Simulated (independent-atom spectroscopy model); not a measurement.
**X-ray fluorescence of BaCo₂As₂O₈**

Material: BaCo₂As₂O₈, density 5.207 g/cm³ (from a cell in the Crystallography Open Database). Simulated primary fluorescence of a thick homogeneous sample (Sherman equation, xraylib cascade cross sections); no secondary enhancement or detector response. Only a fixed set of main lines is modelled (Kα, Kβ; from Sc Lℓ, Lη, Lα, Lβ1-4,6,15, Lγ1-3; from Gd Mα and Mβ, which are rough), and Siegbahn partners within 80 eV are merged at their weighted mean. Lines under 1 keV or 0.3 % are left out.

Conditions: 8.048 keV photons, incidence 30°, take-off 60° from the surface.

```
energy (keV)  assignment  relative intensity  depth (μm)
       3.954       Ba Lℓ                0.43         2.5
       4.465    Ba Lα1,2                13.1         3.0
       4.827      Ba Lβ1                 7.8         3.2
       4.897    Ba Lβ3,4                 2.6         3.3
       5.157   Ba Lβ2,15                 2.4         3.5
       5.531      Ba Lγ1                 1.2         3.1
       5.804    Ba Lγ2,3                0.54         3.0
       6.925    Co Kα1,2               100.0         3.4
       7.649    Co Kβ1,3                14.7         3.7
```

The depth is the 1/e sampling depth of each line in this geometry.

No peak is listed for As, O: its lines are not excited, lie outside the range or fall under the cut.
